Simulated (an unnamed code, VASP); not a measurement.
Given: the input of a run of VASP 6.6.1 on NiO2.

The input INCAR:

```
SYSTEM = NiO2
PREC = Accurate
ENCUT = 520
EDIFF = 1E-7
ISMEAR = -1
SIGMA = 0.05
LREAL = .False.
LASPH = .True.
NELM = 120
ALGO = Normal
ISIF = 2
LWAVE = .False.
LCHARG = .False.
ISPIN = 2
MAGMOM = 1 0 0
LORBIT = 11
LMAXMIX = 4
GGA = PE
NBANDS = 22
```

File KPOINTS:

```
regular mesh
0
Gamma
  11 11 6
  0 0 0
```

Contents of POSCAR:

```
NiO2
1.0
    2.8173173844      0.0000000000      0.0000000000
   -1.4086586922      2.4398684255      0.0000000000
    0.0000000000      0.0000000000      4.6488584807
Ni O
1 2
Direct
    0.0000000000      0.0000000000      0.5000000000
    0.3333333333      0.6666666667      0.2939610000
    0.6666666667      0.3333333333      0.7060390000
```

Potentials or basis: VASP PAW PBE potentials, release 64 (Ni, O).

Launch:

```bash
$ cat potpaw_PBE.64/Ni/POTCAR potpaw_PBE.64/O/POTCAR > POTCAR
$ mpirun -np 1 vasp_std > vasp.out
```

Task: Set up the same calculation for the unnamed code. Potentials there: unnamed-code PAW.

Result: As run (the cutoff follows the program's own potentials):

The input input.yaml:

```yaml
crystal:
  lattice:
    - [2.8173173844, 0.0, 0.0]
    - [-1.4086586922, 2.4398684255, 0.0]
    - [0.0, 0.0, 4.6488584807]
  atoms:
    - { symbol: Ni, position: [0.0, 0.0, 0.5], spin: 1.0 }
    - { symbol: O, position: [0.3333333333, 0.6666666667, 0.293961] }
    - { symbol: O, position: [0.6666666667, 0.3333333333, 0.706039] }
hamiltonian:
  xc: pbe
  pseudopotentials: { kind: paw }
magnetization:
  spin_polarized: true
kpoints:
  mp_grid: { grid: [11, 11, 6] }
scf:
  occupations: { method: fermi_dirac, width: 0.05 }
output:
  forces: true
  stress: true
  eigenvalues: true
```

Potentials or basis: unnamed-code PAW.

Launch:

```sh
$ dft run input.yaml --threads 1 --pin off --max-ram 3584MiB --backend cpu --events-out ev --progress --plain --runs-dir out
```

Both were run:

|  | VASP | unnamed code | unnamed code less VASP |
| --- | --- | --- | --- |
| gap on the k mesh at the Fermi level (eV) | 0.91 | 0.94 | +0.026 |
| least direct gap on the mesh (eV) | 1.15 | 1.18 | +0.030 |
| pressure (GPa) | -0.2 | -0.9 | -0.67 |
| largest component of the traceless stress (GPa) | 0.73 | 0.45 | -0.279 |
| rms of the force components (eV/Å) | 0.106 | 0.139 | +0.0331 |
| net moment per atom (μB) | 0.00 | 0.00 | 0.000 |

Atom by atom the forces differ by 0.033 eV/Å (rms over components). The two sets of potentials don't hold the same shells in valence.

Caveats: an odd mesh through Γ misses points on the zone boundary, where band edges often lie (VASP); odd divisions of the mesh miss points on the zone boundary, where band edges often lie, so the gap on the mesh can be too wide (unnamed code); the pressure holds a Pulay correction of +0.9 GPa for the finite cutoff (unnamed code); the starting moments weren't kept (unnamed code).

How long it took:

|  | VASP | unnamed code |
| --- | --- | --- |
| wall time | not given | 7.2 s |
| run on | 1 core | 1 thread |
| processor | Intel Xeon Platinum 8488C (Sapphire Rapids) | Intel Xeon at 2.3 GHz |
| launch command | `mpirun -np 1 vasp_std > vasp.out` | `dft run input.yaml --threads 1 --pin off --max-ram 3584MiB --backend cpu --events-out ev --progress --plain --runs-dir out` |

Each time is that of a single run on a host shared with other jobs, which can slow it. A time includes anything else that the run computed. The unnamed code was a development build.
